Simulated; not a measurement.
# GeSe (Fm-3m): notebook, part 2 of 2

The steps go on from the part before.

## (4) Single point, PBE

Input file input.yaml:

```yaml
crystal:
  lattice:
    - [0.0, 2.8084536552, 2.8084536552]
    - [2.8084536552, 0.0, 2.8084536552]
    - [2.8084536552, 2.8084536552, 0.0]
  atoms:
    - { symbol: Se, position: [0.5, 0.5, 0.5] }
    - { symbol: Ge, position: [0.0, 0.0, 0.0] }
kpoints:
  mp_grid: { grid: [4, 4, 4] }
scf:
  occupations: { method: fermi_dirac, width: 0.05 }
hamiltonian:
  xc: pbe
  pseudopotentials: { kind: all_electron, datasets: crystal }
output:
  forces: true
  stress: true
  eigenvalues: true
  elf: true
  volumetric_format: npy
```

Potentials or basis: all-electron PAW datasets made for the crystal.

The run is started by

```
> dft run input.yaml --threads 1 --pin off --max-ram 3072MiB --backend cpu --events-out ev --progress --plain --runs-dir out
```

Standard output:

```text
Warning: RAYON_NUM_THREADS=1 ignored (pool sized by the plan → 1); use --threads N
hamiltonian.pseudopotentials.datasets: crystal makes datasets for this crystal and solves the spheres of its atoms anew in each pass: cutoff 180.0 eV, the density's 720.0 eV; for an error of 0.50 meV an atom under PBE, 1.0 meV for the cell; an energy difference from a run of another recipe may be off by several times the error for the cell, under r2SCAN by more, where some 0.1 meV an atom stays at smaller errors; Ge in spheres of 1.376 Å, 4 of its electrons in bands, 10 on its site; Se in spheres of 1.376 Å, 6 of its electrons in bands, 10 on its site; only band paths and densities of states list, in semicore columns, the levels of the semicore shells that are solved separately: 3d of Ge, 3d of Se
Engine: dft, x86_64-unknown-linux-gnu
Pseudopotentials: kind: all_electron
Pseudopotential: Se, paw, valence charge 16, recommended cutoff 180 eV (normal), crystal/all_electron/pbe/scalar/gaussian/Se, Koelling and Harmon's equation, gaussian nucleus
Pseudopotential: Ge, paw, valence charge 14, recommended cutoff 180 eV (normal), crystal/all_electron/pbe/scalar/gaussian/Ge, Koelling and Harmon's equation, gaussian nucleus
Functional definition: PBE
  parameter kappa = 0.804
  parameter beta = 0.06672455060314922
  exchange = pbe_x(kappa = kappa, mu = beta*pi^2/3)
  correlation = pbe_c(beta = beta)
Crystal: 2 atoms, lattice volume = 44.303 Å³
[... 44 lines left out ...]
  E_xc         = -120.730941
  E_vxc        = -144.967600  (∫ρ·V_xc dr)
  E_paw        = -129123.715967  (= ΣΔE_a)
  E_vpaw       = -10332.978656  (= ΣTr[D̂ρ^β])
  E_ewald      = -3282.155575
  E_smearing   = -0.006425  (= −TS)
  E_closure    = 10344.866459  (closes the sum)
  Σ components = -123242.407282   (vs F -123242.407282, Δ=1.46e-11)
  The terms above E_closure are by the made datasets' own strengths, without shells solved beside the bands.
--- Forces (eV/Å), atoms counted from 1 ---
  atom   1  Se     0.00000000    -0.00000000     0.00000000
  atom   2  Ge    -0.00000000     0.00000000    -0.00000000
  max |Σ_I F_I| component: 1.89e-29 eV/Å
--- Stress (GPa, compression-positive) ---
        0.523256      -0.000000      -0.000000
       -0.000000       0.523256      -0.000000
       -0.000000       0.000000       0.523256
  P = ⅓ Tr σ = 0.5233 GPa (5.233 kbar)
  It holds what live shells' own plane waves past their cutoff add
--- Band table (eV; the first three rows and the last of 8) ---
  k-point 0: bands = ["-4.2322", "5.2033", "8.3695", "8.3695", "8.3695", "14.7840", "14.7840"]
  k-point 1: bands = ["-3.6487", "3.0495", "8.4308", "8.4308", "9.5821", "12.7009", "12.7009"]
  k-point 2: bands = ["-2.7636", "1.1795", "8.6103", "8.6103", "10.7283", "10.8609", "11.3387"]
  k-point 7: bands = ["-2.3472", "2.3458", "5.1964", "5.1964", "9.7516", "11.8230", "16.2178"]
```

Run time: 2.7 s. Hardware: 1 thread of Intel Xeon 6975P-C (Granite Rapids), shared host; peak memory 0.47 GiB.

Results:

* Free energy: -123242.4073 eV
* Pressure: 0.5 GPa

Caveat: the k mesh is coarse (spacing up to 0.48 Å⁻¹), so the values aren't converged.

## (5) Single point, HSE06

input.yaml: that of step 4 with these lines changed.

```diff
@@ -13,3 +13,3 @@
 hamiltonian:
-  xc: pbe
+  xc: hse06
   pseudopotentials: { kind: all_electron, datasets: crystal }
@@ -18,4 +18 @@
   stress: true
-  eigenvalues: true
-  elf: true
-  volumetric_format: npy
```

Potentials or basis: all-electron PAW datasets made for the crystal.

The run is started by

```
> dft run input.yaml --threads 1 --pin off --max-ram 3072MiB --backend cpu --events-out ev --progress --plain --runs-dir out
```

Standard output:

```text
Warning: RAYON_NUM_THREADS=1 ignored (pool sized by the plan → 1); use --threads N
hamiltonian.pseudopotentials.datasets: crystal makes datasets for this crystal and solves the spheres of its atoms anew in each pass: cutoff 290.0 eV, the density's 1160.0 eV;, for an error of 0.50 meV an atom under PBE, 1.0 meV for the cell; an energy difference from a run of another recipe may be off by several times the error for the cell, under r2SCAN by more, where some 0.1 meV an atom stays at smaller errors; Ge in spheres of 1.376 Å, 14 of its electrons in bands; Se in spheres of 1.376 Å, 6 of its electrons in bands
[... 9 set-up lines as earlier in the session ...]
Crystal: 2 atoms, lattice volume = 44.303 Å³
Basis set: ecut = 290 eV, 531 PW (Γ), exchange–correlation on 48×48×48 points (8 copies of the dense FFT grid, shifted against one another)
Bands: 14, of which v1, the nominal top of the filled ones, is band 10 counted from 1 (9 counted from 0)
[... 2 set-up lines as earlier in the session ...]
k-points: 8 of 64
[... 8 set-up lines as earlier in the session ...]
iter 1 solved again at ethr=1.35e-3 eV; its pass at ethr=1.00e-1 eV (dr2=2.70e-1 eV) is discarded
SCF iter   1: F=—  HF=-123242.498360 eV  |F-HF|=—  |Δ(HF+E_count)|=         —  Δρ=1.97e-2  dr2=3.22e-1  ethr=1.35e-3  ⟨swp⟩=3.4  Hψ=588  notcnv=0
preconditioner: auto → Kerker (q_TF=auto, 2.390 Å⁻¹)  [metal: Δε(μ)=0.049 eV  Ē_g=19.376 eV  σ=0.050 eV  W_gap=0.24  n_scr=14 (ndim 8)  ℏωp=24.9 eV  f_vac=0.000  D(μ)=1.18/eV (n_scr^D=8)]
SCF iter   2: F=—  HF=-123242.428486 eV  |F-HF|=—  |Δ(HF+E_count)|=   6.99e-2  Δρ=1.14e-2  dr2=9.48e-2  ethr=1.35e-3  ⟨swp⟩=2.4  Hψ=227  notcnv=0
iter 3 solved again at ethr=2.85e-5 eV; its pass at ethr=4.74e-4 eV (dr2=5.70e-3 eV) is discarded
SCF iter   3: F=—  HF=-123242.407452 eV  |F-HF|=—  |Δ(HF+E_count)|=   2.10e-2  Δρ=3.72e-3  dr2=5.67e-3  ethr=2.85e-5  ⟨swp⟩=2.0  Hψ=477  notcnv=0
SCF iter   4: F=—  HF=-123242.853568 eV  |F-HF|=—  |Δ(HF+E_count)|=         —  Δρ=5.98e-3  dr2=1.74e-2  ethr=2.84e-5  ⟨swp⟩=4.1  Hψ=418  notcnv=0
SCF iter   5: F=—  HF=-123242.849369 eV  |F-HF|=—  |Δ(HF+E_count)|=   4.20e-3  Δρ=3.08e-3  dr2=5.33e-3  ethr=2.84e-5  ⟨swp⟩=3.1  Hψ=270  notcnv=0
SCF iter   6: F=—  HF=-123242.846515 eV  |F-HF|=—  |Δ(HF+E_count)|=   2.85e-3  Δρ=1.32e-3  dr2=1.11e-3  ethr=2.67e-5  ⟨swp⟩=3.1  Hψ=246  notcnv=0
SCF iter   7: F=—  HF=-123242.845914 eV  |F-HF|=—  |Δ(HF+E_count)|=   6.00e-4  Δρ=1.87e-4  dr2=9.98e-6  ethr=5.57e-6  ⟨swp⟩=3.0  Hψ=294  notcnv=0
SCF iter   8: F=—  HF=-123242.846054 eV  |F-HF|=—  |Δ(HF+E_count)|=   1.40e-4  Δρ=9.17e-5  dr2=3.00e-6  ethr=4.99e-8  ⟨swp⟩=3.1  Hψ=294  notcnv=0
SCF iter   9: F=—  HF=-123242.846074 eV  |F-HF|=—  |Δ(HF+E_count)|=   2.01e-5  Δρ=3.22e-5  dr2=5.67e-7  ethr=1.50e-8  ⟨swp⟩=3.0  Hψ=268  notcnv=0
SCF iter  10: F=—  HF=-123242.846086 eV  |F-HF|=—  |Δ(HF+E_count)|=   1.23e-5  Δρ=9.66e-6  dr2=6.51e-8  ethr=2.83e-9  ⟨swp⟩=3.0  Hψ=234  notcnv=0
SCF iter  11: F=—  HF=-123242.846087 eV  |F-HF|=—  |Δ(HF+E_count)|=   3.04e-7  Δρ=3.99e-6  dr2=1.49e-8  ethr=3.26e-10  ⟨swp⟩=3.0  Hψ=272  notcnv=0
SCF iter  12: F=-123242.846087 eV  HF=-123242.846087 eV  |F-HF|=6.98e-10  |Δ(HF+E_count)|=   3.62e-7  Δρ=7.50e-7  dr2=2.59e-10  ethr=7.45e-11  ⟨swp⟩=3.0  Hψ=226  notcnv=0
SCF 1 converged in 12 iterations: F = -123242.846087 eV  dr2 = 2.59e-10
  Residual-converged pass: ⟨swp⟩=2.2  Hψ=184  notcnv=0  max |occ|·‖R‖ = 4.9e-6 eV (tolerance 5.3e-6 eV)  dr2=3.99e-10  dr2_onsite=6.98e-9  max |Δocc| = 4.2e-5
hybrid outer 1: dexx = +1.328e-10 eV
hybrid SCF converged: 1 outer / 12 inner (+0 warm-up), last move |dexx| = 1.33e-10 eV
Stability not checked: this state was not tested for a lower state beside it, because the functional holds exact exchange (a hybrid, or Hartree-Fock), whose exchange loop this test does not read (fock_operator; see scf.lower_state_search)
Free energy (F): -123242.846087 eV
Harris-Foulkes:  -123242.846087 eV  (|F-HF|=6.98e-10)
Internal energy: -123242.839317 eV  (E = F + TS)
E sigma→0 (E₀):  -123242.842702 eV
Entropy (-TS):   -0.006770 eV (-3.385 meV/atom)
Past the cutoff: the bands carry plane waves up to 1.75 times it, of which those up to 1.5 times it add -0.000091 eV an atom, each by itself; the spheres take 0.000085 eV an atom off the energy for waves past 1.75 times it
Past the cutoffs: a stress includes 0.0008 GPa for waves and charges beyond them, in addition to the slope of what the spheres take
In the spheres:  the bands' charges fall short by 7.3e-6 e at most (sound up to 1e-3)
Fermi energy:    10.829585 eV
--- Per-component energies (eV) ---
  E_band       = -145.196246
  E_kinetic    = 157.585059
  E_local      = -1245.722797  (includes V_loc(G=0)·N_el)
  E_nonlocal   = -830.630883
  E_hartree    = 627.020310
  E_xc         = -95.969051
  E_vxc        = -119.180874  (∫ρ·V_xc dr)
  E_exx        = -63.956512  (= α·E_x^exact, valence–valence)
  E_paw        = -125528.135004  (= ΣΔE_a)
  E_vpaw       = -4568.461290  (= ΣTr[D̂ρ^β])
  E_ewald      = -1598.116723
  E_smearing   = -0.006770  (= −TS)
  E_closure    = 5335.086283  (closes the sum)
  Σ components = -123242.846087   (vs F -123242.846087, Δ=0.00e0)
  The terms above E_closure are by the made datasets' own strengths, without shells solved beside the bands.
--- Forces (eV/Å), atoms counted from 1 ---
  atom   1  Se     0.00000000     0.00000000     0.00000000
  atom   2  Ge     0.00000000    -0.00000000     0.00000000
  max |Σ_I F_I| component: 1.26e-17 eV/Å
--- Stress (GPa, compression-positive) ---
       -0.149246       0.000000       0.000000
        0.000000      -0.149246      -0.000000
        0.000000       0.000000      -0.149246
  P = ⅓ Tr σ = -0.1492 GPa (-1.492 kbar)
--- Band table (eV; the first three rows and the last of 8) ---
  k-point 0: bands = ["-18.1035", "-18.1035", "-18.0929", "-18.0929", "-18.0929", "-6.0210", "4.6728", "7.8393", "7.8393", "7.8393", "15.3494", "15.3494"]
  k-point 1: bands = ["-18.1049", "-18.1049", "-18.0925", "-18.0911", "-18.0911", "-5.3648", "2.0807", "7.9072", "7.9072", "9.3915", "12.9834", "12.9834"]
  k-point 2: bands = ["-18.1065", "-18.1065", "-18.0921", "-18.0890", "-18.0890", "-4.3518", "-0.0883", "8.0834", "8.0834", "10.7697", "10.8895", "11.4960"]
  k-point 7: bands = ["-18.1104", "-18.1038", "-18.0910", "-18.0910", "-18.0865", "-3.8723", "1.2657", "4.3086", "4.3086", "9.4343", "12.0695", "16.7604"]
```

Run time: 19 s. Hardware: 1 thread of Intel Xeon 6975P-C (Granite Rapids), shared host; peak memory 0.6 GiB.

Results:

```yaml
Free_energy: -123242.8461 eV
Pressure: -0.1 GPa
```

Levels at points of the mesh, in eV from the Fermi level:
```tsv
k point	band 7	band 8	band 9	band 10	band 11	band 12
(0.00, 0.00, 0.00)	-6.16	-2.99	-2.99	-2.99	4.52	4.52
(0.00, 0.00, -0.50)	-10.92	-2.75	-2.75	-0.06	0.06	0.67
(0.00, -0.50, -0.50)	-8.35	-7.52	-5.04	-5.04	2.87	6.22
```

Caveat: the k mesh is coarse (spacing up to 0.48 Å⁻¹), so the values aren't converged, least of all with exact exchange.

## (6) The runs side by side

```csv
level,k mesh,cutoff (eV),mesh quality,gap on the mesh (eV),pressure (GPa)
HSE06,6 × 6 × 6,290,not flagged,0.14,0.1
PBE0,6 × 6 × 6,290,not flagged,0.68,0.4
PBE,4 × 4 × 4,180,coarse,-,0.5
HSE06,4 × 4 × 4,290,coarse,-,-0.1
```

Alike in all rows: task single point; potentials or basis all-electron PAW datasets made for the crystal; no spin polarisation; cell as given; smearing fermi-dirac 0.05 eV.

Caveats: some runs use coarse meshes; the program warned that the printed levels may be off, so bands, gaps and densities of states are rough (some runs).

Compare energies only between runs with the same functional and basis.
